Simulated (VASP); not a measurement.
# GaS in VASP: further runs

Runs on GaS. Level: PBE+D3(BJ). Tasks: band structure.

All numbers are computed with VASP 6.6.1; they aren't measurements. Logs are shortened: lines on timing, memory, paths and dates and some standing lists are left out, and cuts for length are marked.

**1. Starting point**

The cell holds a slab with vacuum, 4 atoms: a = 3.589 Å, b = 3.589 Å, c = 22.650 Å, α = 90.00°, β = 90.00°, γ = 120.00°.

**2. Band structure, PBE+D3(BJ)**

INCAR reads:

```
SYSTEM = GaS
ALGO = Fast
DIPOL = 0.5 0.5 0.500
EDIFF = 1E-6
ENCUT = 520
GGA = PE
IDIPOL = 3
ISIF = 2
ISMEAR = 0
IVDW = 12
KPAR = 2
LASPH = .TRUE.
LCHARG = .FALSE.
LDIPOL = .TRUE.
LREAL = .FALSE.
LVACPOTAV = .TRUE.
LVHAR = .TRUE.
LWAVE = .FALSE.
NBANDS = 27
NELM = 80
PREC = Accurate
SIGMA = 0.03
```

KPOINTS reads:

```
k-points
0
G
  12 12 1
  0 0 0
```

POSCAR reads:

```
GaS                                     
1.0
    3.5891713140      0.0000000000      0.0000000000
   -1.7945856570      3.1083135339      0.0000000000
    0.0000000000      0.0000000000     22.6500000000
  S               Ga            
     2     2
Direct
     0.3333333300000021    0.6666666699999979    0.3975435693562162
     0.3333333300000021    0.6666666699999979    0.6024564306437838
     0.6666666699999979    0.3333333300000021    0.4458841950503967
     0.6666666699999979    0.3333333300000021    0.5541158049496033
```

KPOINTS_OPT reads:

```
explicit points
67
Reciprocal
 0.0000000000  0.0000000000  0.0000000000 1
 0.0357142900  0.0000000000  0.0000000000 1
 0.0714285700  0.0000000000  0.0000000000 1
 0.1071428600  0.0000000000  0.0000000000 1
 0.1428571400  0.0000000000  0.0000000000 1
 0.1785714300  0.0000000000  0.0000000000 1
 0.2142857100  0.0000000000  0.0000000000 1
 0.2500000000  0.0000000000  0.0000000000 1
 0.2857142900  0.0000000000  0.0000000000 1
 0.3214285700  0.0000000000  0.0000000000 1
 0.3571428600  0.0000000000  0.0000000000 1
 0.3928571400  0.0000000000  0.0000000000 1
 0.4285714300  0.0000000000  0.0000000000 1
 0.4642857100  0.0000000000  0.0000000000 1
 0.5000000000  0.0000000000  0.0000000000 1
 0.4791666700  0.0416666700  0.0000000000 1
 0.4583333300  0.0833333300  0.0000000000 1
 0.4375000000  0.1250000000  0.0000000000 1
 0.4166666700  0.1666666700  0.0000000000 1
 0.3958333300  0.2083333300  0.0000000000 1
 0.3750000000  0.2500000000  0.0000000000 1
 0.3541666700  0.2916666700  0.0000000000 1
 0.3333333300  0.3333333300  0.0000000000 1
 0.3137254900  0.3137254900  0.0000000000 1
 0.2941176500  0.2941176500  0.0000000000 1
 0.2745098000  0.2745098000  0.0000000000 1
 0.2549019600  0.2549019600  0.0000000000 1
 0.2352941200  0.2352941200  0.0000000000 1
 0.2156862700  0.2156862700  0.0000000000 1
 0.1960784300  0.1960784300  0.0000000000 1
 0.1764705900  0.1764705900  0.0000000000 1
 0.1568627500  0.1568627500  0.0000000000 1
 0.1372549000  0.1372549000  0.0000000000 1
 0.1176470600  0.1176470600  0.0000000000 1
 0.0980392200  0.0980392200  0.0000000000 1
 0.0784313700  0.0784313700  0.0000000000 1
 0.0588235300  0.0588235300  0.0000000000 1
 0.0392156900  0.0392156900  0.0000000000 1
 0.0196078400  0.0196078400  0.0000000000 1
 0.0000000000  0.0000000000  0.0000000000 1
 0.0000000000  0.0000000000  0.0000000000 1
 0.0068468500 -0.0034234200  0.0000000000 1
-0.0068468500  0.0034234200  0.0000000000 1
 0.0199699700 -0.0099849800  0.0000000000 1
-0.0199699700  0.0099849800  0.0000000000 1
-0.0000000000  0.0059295400  0.0000000000 1
 0.0000000000 -0.0059295400  0.0000000000 1
-0.0000000000  0.0172945000  0.0000000000 1
 0.0000000000 -0.0172945000  0.0000000000 1
 0.5000000000  0.0000000000  0.0000000000 1
 0.5068468500 -0.0034234200  0.0000000000 1
 0.4931531500  0.0034234200  0.0000000000 1
 0.5199699700 -0.0099849800  0.0000000000 1
 0.4800300300  0.0099849800  0.0000000000 1
 0.5000000000  0.0059295400  0.0000000000 1
 0.5000000000 -0.0059295400  0.0000000000 1
 0.5000000000  0.0172945000  0.0000000000 1
 0.5000000000 -0.0172945000  0.0000000000 1
 0.3333333300  0.3333333300  0.0000000000 1
 0.3401801800  0.3299099100  0.0000000000 1
 0.3264864800  0.3367567500  0.0000000000 1
 0.3533033000  0.3233483500  0.0000000000 1
 0.3133633600  0.3433183100  0.0000000000 1
 0.3333333300  0.3392628700  0.0000000000 1
 0.3333333300  0.3274037900  0.0000000000 1
 0.3333333300  0.3506278300  0.0000000000 1
 0.3333333300  0.3160388300  0.0000000000 1
```

Potentials or basis: VASP PAW PBE potentials, release 64 (S, Ga_d).

Command:

```bash
cat potpaw_PBE.64/S/POTCAR potpaw_PBE.64/Ga_d/POTCAR > POTCAR
mpirun -np 2 vasp_std > vasp.out
```

OUTCAR:

```text
SYSTEM = GaS
   EDIFF = 1E-6
   ENCUT = 520
   GGA = PE
   ISIF = 2
   ISMEAR = 0
   IVDW = 12
   LASPH = .TRUE.
   LREAL = .FALSE.
   NELM = 80
   PREC = Accurate
 IVDW          = 12

 ion  position               nearest neighbor table
   1  0.333  0.667  0.398-   3 2.34   3 2.34   3 2.34
   2  0.333  0.667  0.602-   4 2.34   4 2.34   4 2.34
   3  0.667  0.333  0.446-   1 2.34   1 2.34   1 2.34   4 2.45
   4  0.667  0.333  0.554-   2 2.34   2 2.34   2 2.34   3 2.45

  LATTYP: Found a hexagonal cell.
 ALAT       =     3.5891713140
 C/A-ratio  =     6.3106488987

  Lattice vectors:

 A1 = (   3.5891713140,   0.0000000000,   0.0000000000)
 A2 = (  -1.7945856570,   3.1083135339,   0.0000000000)
 A3 = (   0.0000000000,   0.0000000000,  22.6500000000)

Analysis of symmetry for initial positions (statically):
=====================================================================
 Subroutine PRICEL returns:
 Original cell was already a primitive cell.

 Routine SETGRP: Setting up the symmetry group for a
 hexagonal supercell.

 Subroutine GETGRP returns: Found 12 space group operations
 (whereof 12 operations were pure point group operations)
 out of a pool of 24 trial point group operations.

The static configuration has the point symmetry D_3h.

Analysis of symmetry for dynamics (positions and initial velocities):
=====================================================================
 Subroutine PRICEL returns:
 Original cell was already a primitive cell.

 Routine SETGRP: Setting up the symmetry group for a
 hexagonal supercell.

 Subroutine GETGRP returns: Found 12 space group operations
 (whereof 12 operations were pure point group operations)
 out of a pool of 24 trial point group operations.

The dynamic configuration has the point symmetry D_3h.

 Subroutine INISYM returns: Found 12 space group operations
 (whereof 12 operations are pure point group operations),
 and found     1 'primitive' translations

----------------------------------------------------------------------------------------

                                     Primitive cell

  volume of cell :     252.6895

  direct lattice vectors                    reciprocal lattice vectors
     3.589171314  0.000000000  0.000000000     0.278615845  0.160858933  0.000000000
    -1.794585657  3.108313534  0.000000000     0.000000000  0.321717867  0.000000000
     0.000000000  0.000000000 22.650000000     0.000000000  0.000000000  0.044150110

  length of vectors
     3.589171314  3.589171312 22.650000000     0.321717867  0.321717867  0.044150110

  position of ions in fractional coordinates (direct lattice)
     0.333333330  0.666666670  0.397543569
     0.333333330  0.666666670  0.602456431
     0.666666670  0.333333330  0.445884195
     0.666666670  0.333333330  0.554115805

  ion indices of the primitive-cell ions
   primitive index   ion index
                 1           1
                 2           2
                 3           3
                 4           4

----------------------------------------------------------------------------------------

 KPOINTS: k-points

Automatic generation of k-mesh.
 Grid dimensions read from file:
 generate k-points for:   12   12    1

 Generating k-lattice:

  Cartesian coordinates                     Fractional coordinates (reciprocal lattice)
     0.023217987  0.013404911  0.000000000     0.083333333  0.000000000  0.000000000
     0.000000000  0.026809822  0.000000000     0.000000000  0.083333333  0.000000000
     0.000000000  0.000000000  0.044150110     0.000000000  0.000000000  1.000000000

  Length of vectors
     0.026809822  0.026809822  0.044150110

  Shift w.r.t. Gamma in fractional coordinates (k-lattice)
     0.000000000  0.000000000  0.000000000

 Subroutine IBZKPT returns following result:
 ===========================================

 Found     19 irreducible k-points:

 Following reciprocal coordinates:
            Coordinates               Weight
  0.000000  0.000000  0.000000      1.000000
  0.083333  0.000000  0.000000      6.000000
  0.166667  0.000000  0.000000      6.000000
  0.250000  0.000000  0.000000      6.000000
  0.333333  0.000000  0.000000      6.000000
  0.416667 -0.000000  0.000000      6.000000
[... 11 lines left out ...]
  0.333333  0.250000  0.000000     12.000000
  0.333333  0.333333  0.000000      2.000000
   k-points           NKPTS =     19   k-points in BZ     NKDIM =     19   number of bands    NBANDS=     27
   number of dos      NEDOS =    301   number of ions     NIONS =      4
   total plane-waves  NPLWV = 131712
   dimension x,y,z NGX =    28 NGY =   28 NGZ =  168
   dimension x,y,z NGXF=    56 NGYF=   56 NGZF=  336
   ions per type =               2   2
   NGX,Y,Z   is equivalent  to a cutoff of  12.97, 12.97, 12.33 a.u.
   NGXF,Y,Z  is equivalent  to a cutoff of  25.94, 25.94, 24.66 a.u.
 SYSTEM =  GaS
   PREC   = accura    normal or accurate (medium, high low for compatibility)
   ISTART =      0    job   : 0-new  1-cont  2-samecut
   ICHARG =      2    charge: 1-file 2-atom 10-const
   ISPIN  =      1    spin polarized calculation?
   LNONCOLLINEAR =      F non collinear calculations
   LSORBIT =      F    spin-orbit coupling
   LASPH  =      T    aspherical Exc in radial PAW
   ENCUT  =  520.0 eV  38.22 Ry    6.18 a.u.   6.67  6.67 42.11*2*pi/ulx,y,z
   NELM   =     80;   NELMIN=  2; NELMDL= -5     # of ELM steps
   EDIFF  = 0.1E-05   stopping-criterion for ELM
   LREAL  =      F    real-space projection
   EDIFFG = 0.1E-04   stopping-criterion for IOM
   NSW    =      0    number of steps for IOM
   IBRION =     -1    ionic relax: 0-MD 1-quasi-New 2-CG
   NFREE  =      0    steps in history (QN), initial steepest desc. (CG)
   ISIF   =      2    stress and relaxation
   ISYM   =      2    0-nonsym 1-usesym 2-fastsym
   POTIM  = 0.5000    time-step for ionic-motion
   TEBEG  =    0.0;   TEEND  =   0.0 temperature during run
   PSTRESS=    0.0 pullay stress
   NELECT =      38.0000    total number of electrons
   NUPDOWN=      -1.0000    fix difference up-down
   EMIN   =  10.00;   EMAX   =-10.00  energy-range for DOS
   EFERMI =   0.00;   METHOD = LEGACY
   ISMEAR =     0;   SIGMA  =   0.03  broadening in eV -4-tet -1-fermi 0-gaus
   EFERMI_NEDOS =   21; number of points for ismear=-14 and -15
   IALGO  =     68    algorithm
   IMIX   =      4    mixing-type and parameters
     AMIX     =   0.40;   BMIX     =  1.00
     AMIX_MAG =   1.60;   BMIX_MAG =  1.00
  volume/ion in A,a.u.               =      63.17       426.31
  Fermi-wavevector in a.u.,A,eV,Ry     =   0.870577  1.645151 10.311903  0.757904
  Thomas-Fermi vector in A             =   1.989562
   LORBIT       =      0    0 simple, 1 ext, 2 COOP (PROOUT), +10 PAW based schemes
   GGA     = PE    functional components
   LHFCALC =     F    Hartree Fock is set to
   AEXX    =    0.0000 exact exchange contribution
   IVDW    =    12    specifies the selected vdW correction
   LEPSILON=     F    determine dielectric tensor
   LRPA    =     F    only Hartree local field effects (RPA)
 non-spin polarized calculation
 RMM-DIIS sequential band-by-band and
 Gauss-broadening in eV      SIGMA  =   0.03
  energy-cutoff  :      520.00
  volume of cell :      252.69
 maximum number of plane-waves:      6865
 NGX is ok and might be reduce to    28
   NGX = 13   NGY = 13   NGZ = 85

 dipolmoment           0.000000      0.000000     -0.000000 electrons x Angstroem

 number of electron      38.0000012 magnetization

 dipolmoment           0.000000      0.000000      0.000000 electrons x Angstroem

 Free energy of the ion-electron system (eV)
  ---------------------------------------------------
  ext. energy  EPLUGINS =         0.00000000
  ---------------------------------------------------
  free energy    TOTEN  =       -16.65235433 eV

  energy without entropy =      -16.65235433  energy(sigma->0) =      -16.65235433

 E-fermi :  -2.8815     XC(G=0):  -3.6740

 val. band max:       -3.0253001295   @ k =   0.0833   0.0833   0.0000
 cond. band min:      -0.4631328295   @ k =   0.5000   0.0000   0.0000
 fundamental gap:      2.5621673000
 Fermi energy:        -2.8815068247

 k-point     1 :       0.0000    0.0000    0.0000
  band No.  band energies     occupation
      1     -17.2529      2.00000
      2     -17.1275      2.00000
      3     -17.1275      2.00000
      4     -17.0730      2.00000
      5     -17.0730      2.00000
      6     -17.0444      2.00000
[... 19 lines left out ...]
     26       3.6269      0.00000
     27       3.6524      0.00000

 k-point     2 :       0.0833    0.0000    0.0000
  band No.  band energies     occupation
      1     -17.2582      2.00000
      2     -17.1475      2.00000
      3     -17.1250      2.00000
      4     -17.1158      2.00000
      5     -17.0686      2.00000
      6     -17.0467      2.00000
[... 19 lines left out ...]
     26       3.4532      0.00000
     27       3.8436      0.00000

 k-point     3 :       0.1667    0.0000    0.0000
  band No.  band energies     occupation
      1     -17.2822      2.00000
      2     -17.1846      2.00000
      3     -17.1761      2.00000
      4     -17.1193      2.00000
      5     -17.0567      2.00000
      6     -17.0525      2.00000
[... 444 lines left out ...]
      1     -17.3943      2.00000
      2     -17.3283      2.00000
      3     -17.1782      2.00000
      4     -17.1283      2.00000
      5     -17.0551      2.00000
      6     -17.0196      2.00000
[... 19 lines left out ...]
     26       5.6104      0.00000
     27       5.8380      0.00000

 k-point    19 :       0.3333    0.3333    0.0000
  band No.  band energies     occupation
      1     -17.3954      2.00000
      2     -17.3307      2.00000
      3     -17.1775      2.00000
      4     -17.1312      2.00000
      5     -17.0498      2.00000
      6     -17.0247      2.00000
[... 19 lines left out ...]
     26       5.7788      0.00000
     27       5.9573      0.00000

------------------------ aborting loop because EDIFF is reached ----------------------------------------

 Edisp (eV)   -0.84102

 E8    (eV) :    -0.3705

  FORCE on cell =-STRESS in cart. coord.  units (eV):
  Direction    XX          YY          ZZ          XY          YZ          ZX
  --------------------------------------------------------------------------------------
  -------------------------------------------------------------------------------------
  Total      -0.00655    -0.00655    -0.04654     0.00000     0.00000    -0.00000
  in kB      -0.04153    -0.04153    -0.29507     0.00000     0.00000    -0.00000
  external pressure =       -0.13 kB  Pullay stress =        0.00 kB

 VOLUME and BASIS-vectors are now :
 -----------------------------------------------------------------------------
  energy-cutoff  :      520.00
  volume of cell :      252.69
      direct lattice vectors                 reciprocal lattice vectors
     3.589171314  0.000000000  0.000000000     0.278615845  0.160858933  0.000000000
    -1.794585657  3.108313534  0.000000000     0.000000000  0.321717867  0.000000000
     0.000000000  0.000000000 22.650000000     0.000000000  0.000000000  0.044150110

 POSITION                                       TOTAL-FORCE (eV/Angst)
 -----------------------------------------------------------------------------------
     -0.00000      2.07221      9.00436         0.000000      0.000000      0.003768
     -0.00000      2.07221     13.64564         0.000000     -0.000000     -0.003768
      1.79459      1.03610     10.09928        -0.000000      0.000000      0.003140
      1.79459      1.03610     12.55072        -0.000000      0.000000     -0.003140
 -----------------------------------------------------------------------------------
    total drift:                               -0.000003      0.000002      0.000000

  FREE ENERGIE OF THE ION-ELECTRON SYSTEM (eV)
  ---------------------------------------------------
  free  energy   TOTEN  =       -17.4933749291 eV

  energy  without entropy=      -17.4933749291  energy(sigma->0) =      -17.49337493

 vacuum level on the upper side and lower side of the slab         3.233         3.233
```

It took 2.5 min on 2 MPI ranks of Intel Xeon 6975P-C (Granite Rapids), shared host; peak memory 0.38 GiB.

Results:

```
Free energy                            : -17.4934 eV
Largest force                          : 0.004 eV/Å
Band gap on the k mesh                 : 2.56 eV, indirect (least direct gap 2.74 eV)
Band gap along the path                : 2.56 eV, indirect (least direct gap 2.74 eV)
Dispersion energy per atom             : -0.210 eV
Ionisation potential of the upper face : 6.26 eV
```

Forces on the atoms (eV/Å):
```
S    0.000  0.000  0.004
S    0.000  0.000 -0.004
Ga   0.000  0.000  0.003
Ga   0.000  0.000 -0.003
```

**3. Band structure, PBE+D3(BJ), spin-orbit coupling, no magnetisation**

Edit INCAR of step 2 so:

```diff
@@ -6,2 +6,3 @@
 GGA = PE
+GGA_COMPAT = .FALSE.
 IDIPOL = 3
@@ -14,3 +15,6 @@
 LDIPOL = .TRUE.
+LNONCOLLINEAR = .TRUE.
+LORBIT = 11
 LREAL = .FALSE.
+LSORBIT = .TRUE.
 LVACPOTAV = .TRUE.
@@ -18,3 +22,4 @@
 LWAVE = .FALSE.
-NBANDS = 27
+MAGMOM = 0 0 0 0 0 0 0 0 0 0 0 0
+NBANDS = 54
 NELM = 80
```

KPOINTS is that of step 2.

POSCAR is that of step 2.

KPOINTS_OPT is that of step 2.

Potentials or basis: VASP PAW PBE potentials, release 64 (S, Ga_d).

Command:

```bash
cat potpaw_PBE.64/S/POTCAR potpaw_PBE.64/Ga_d/POTCAR > POTCAR
mpirun -np 2 vasp_ncl > vasp.out
```

Run time: 20 min. Hardware: 2 MPI ranks of Intel Xeon 6975P-C (Granite Rapids), shared host; peak memory 1.4 GiB.

Results (log left out):

| Item | Value |
| --- | --- |
| Free energy | -17.5062 eV |
| Largest force | 0.004 eV/Å |
| Valence electrons inside the program's atomic spheres | S 3.72; Ga 11.65 |
| Dispersion energy per atom | -0.210 eV |
| Work function of the upper face | 6.12 eV |
| Work function of the lower face | 6.12 eV |

Forces on the atoms (eV/Å):
```
S    0.000  0.000  0.004
S    0.000  0.000 -0.004
Ga   0.000  0.000  0.004
Ga   0.000  0.000 -0.004
```
